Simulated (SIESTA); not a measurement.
Crystal: CuNi.

```
CELL_PARAMETERS angstrom
1.23899 0.71533 4.07152
-1.23899 0.71533 4.07152
0.00000 -1.43066 4.07152
ATOMIC_POSITIONS crystal
Cu 0.00000 0.00000 0.00000
Ni 0.50000 0.50000 0.50000
```

The cell comes from a database or a generator and needn't be the stable form of this composition.

Base run:

```yaml
Program: SIESTA 5.4.2
Functional: PBE
Potentials_or_basis: PseudoDojo 0.4 standard (PBE files)
Basis: DZP (energy shift 0.003 Ry; two zetas on semicore shells)
Grid_cutoff: 800 Ry
Energy_shift: 0.003 Ry
k_mesh: 12 × 12 × 12
Occupations: fermi-dirac, width 0.05 eV
Spin: collinear spin, ferromagnetic start
Starting_moments: "[0.6, 1.0] μB"
Fixed_moment: 0 μB
```

Its results: pressure 7.9 GPa.

Problem. The run is repeated on the same cell with these changes: fixed moment from 0 μB to 1 μB. What comes out?

Solution. Pressure 10.9 GPa; site moments Cu +0.11; Ni +0.89 μB.

Caveats: short orbitals over semicore shells can move pressures by several GPa; the basis of atomic orbitals isn't converged, which shifts pressures, moduli and gaps; the total moment is fixed, so each spin has its own Fermi level; the moment is held away from its start (some runs).

Of two timed runs behind this (PBE single point; inputs of 2 atoms), the shorter took 6 min of wall time and the longer 6.5 min, on one thread of Intel Xeon Platinum 8488C (Sapphire Rapids). Launch command of the longer: `siesta CuNi.fdf > CuNi.out 2>&1`. The hosts were shared, so the times are rough.
